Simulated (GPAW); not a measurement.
A run of GPAW 26.7.0 is set up as follows.

Contents of run.py:

```python
import numpy as np
from ase import Atoms
from ase.io import write
from ase.optimize import BFGS
from gpaw import GPAW, PW

atoms = Atoms(['Cu', 'Cu', 'Cu', 'Cu', 'Cu'],
              cell=[[2.5307640267, 0, 0.0],
                    [-1.2653820133, 2.1917059381, 0.0],
                    [0.0, 0.0, 23.261815]],
              scaled_positions=[[0.0, 0.0, 0.322416802],
                                [0.33333333, 0.66666666, 0.4112084018],
                                [0.0, 0.0, 0.5000000017],
                                [0.66666667, 0.33333334, 0.5887916016],
                                [0.0, 0.0, 0.6775832015]],
              pbc=True)
atoms.pbc = (True, True, False)

calc = GPAW(mode=PW(450),
            xc='PBE',
            kpts={'size': (12, 12, 1), 'gamma': True},
            occupations={'name': 'fermi-dirac', 'width': 0.05},
            nbands=51,
            convergence={'density': 1e-05, 'energy': 1e-05},
            maxiter=150,
            poissonsolver={'dipolelayer': 'xy'},
            txt='gpaw.txt')
atoms.calc = calc
opt = BFGS(atoms, trajectory='relax.traj', logfile='-')
done = opt.run(fmax=0.02, steps=60)
calc.write('gs.gpw')
write('result.traj', atoms)
print('Converged:', done)
print('Cell:', atoms.cell.cellpar().round(4))
print('Volume:', round(atoms.get_volume(), 4))
print(atoms.get_scaled_positions().round(5))

v = calc.get_electrostatic_potential().mean(axis=(0, 1))
z = np.arange(len(v)) * atoms.cell[2, 2] / len(v)
ef = calc.get_fermi_level()
np.savetxt('planar.dat', np.c_[z, v], fmt='%.4f')
below, above = np.interp([1.5, atoms.cell[2, 2] - 1.5], z, v) - ef
print(f'Work functions: bottom {below:.4f} eV, top {above:.4f} eV')
print('Dipole moment:', *calc.get_dipole_moment().round(5), 'e A')
```

Potentials or basis: GPAW PAW data sets (gpaw-data 1.2.1), pw.

Command:

```console
$ OMP_NUM_THREADS=1 python run.py
```

Q: What does it give for the work function of the lower face?

A: 4.83 eV.

Q: What does it give for the dipole across the slab?

A: 0.00 e·Å.

The path:
```csv
step,energy change (eV),largest force (eV/Å)
1,0.0000,0.2339
2,-0.0014,0.2196
3,-0.0124,0.1923
4,-0.0135,0.2008
5,-0.0174,0.1759
6,-0.0198,0.1139
7,-0.0214,0.0284
8,-0.0216,0.0053
```

Caveat: the cutoff is short for stress and forces, so pressures can be off by a GPa or more; the real-space grid changes only in steps as the cell moves.

Run time: the PBE relaxation behind this (5 atoms in its input) took 7.3 min of wall time on one thread of Arm Neoverse V2. The host was shared with other jobs, which can slow a run.
